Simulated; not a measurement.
The calculation used DFT PBE, scalar-relativistic, plane waves, PAW. Settings: cutoff 420 eV, Γ-centred meshes spaced at most about 0.3 Å⁻¹, and about 0.25 Å⁻¹ or finer for metals (2π included), Gaussian smearing. No spin polarisation.

All energies are static (0 K, no zero-point motion).

**Question.** Which of these relaxed structures of Ca₃SnO is the lowest in energy?
A.

```xyz
5
Lattice="3.5129 0.0000 0.0000 0.0000 4.5918 4.3007 0.0000 -4.5918 4.3007" Properties=species:S:1:pos:R:3 pbc="T T T"
Ca    1.7564    1.5231    3.5676
Ca    1.7564   -1.5231    3.5676
Ca    0.0000    0.0000    6.4089
Sn    1.7564    0.0000    0.5722
O     0.0000    0.0000    4.1820
```

B.

```xyz
5
Lattice="4.8436 0.0000 0.0000 0.0000 4.8436 0.0000 0.0000 0.0000 4.8436" Properties=species:S:1:pos:R:3 pbc="T T T"
Ca    2.4218    0.0000    2.4218
Ca    0.0000    2.4218    2.4218
Ca    2.4218    2.4218    0.0000
Sn    0.0000    0.0000    0.0000
O     2.4218    2.4218    2.4218
```

**Answer.** B. The other, A, lies 0.42 eV/atom higher. Forms: B antiperovskite type, Pm-3m; A Amm2. Counting Ca or Sn atoms around O (for each partner element, those within 1.25 times its shortest distance or 1.15 times the sum of covalent radii, where it is the nearest in units of that sum or under 1.3): B has O 6; A has O 5. Origin: A, invented; B, reached from a cell as deposited in COD, among other starts.

Cells relaxed within their symmetry can be saddle points. Some structure types and database cells were kept out of the candidates from the start, so a known form may be missing.
